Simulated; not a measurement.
## ScIn₃: how the energy converges with the cutoff

ScIn₃, P1, a = 4.546 Å, b = 4.546 Å, c = 4.452 Å, α, β, γ = 89.9°, 89.2°, 90.1°. The program: PBE, PAW, cutoff varied, Γ-centred 6×6×6 mesh on 4 atoms, Gaussian smearing 0.10 eV; no spin polarisation. Single points at one geometry with displaced atoms, the cutoff alone changed; ΔE is the energy at zero smearing over the run at 600 eV. The runs up to 350 eV lie under the cutoff recommended for these PAW datasets.

```tsv
cutoff (eV)	ΔE (meV/atom)
200	6648.20
250	787.63
300	59.52
350	3.25
420	?
```

**Question.** Assume ΔE falls exponentially with the cutoff, fit y = ln ΔE against x, the cutoff in eV, to the other rows, and predict the missing value.

**Answer.** y = 8.802, 6.669, 4.086, 1.179. Means x = 275.0, y = 5.1840; Σ(Δx)² = 12500, ΣΔxΔy = -636.3; the slope is their ratio. y = 19.18 − 0.05090 x, a factor of ten per 45 eV. At 420 eV this gives ΔE = 0.11 meV/atom. The run gave 1.25, a ratio of 0.09. Between neighbouring rows the decay runs from a factor of ten per 40 eV to one per 169 eV, so one exponential is only a rough guide. The fast fall gives way to a slow tail, so a fit to low cutoffs promises convergence too early.

Timing: 6 of the runs behind this (PBE single point; inputs of 4 atoms) needed 2 to 6.3 s of wall time each (median 2.9 s), on 2 threads (processor not recorded). The program was a development build.
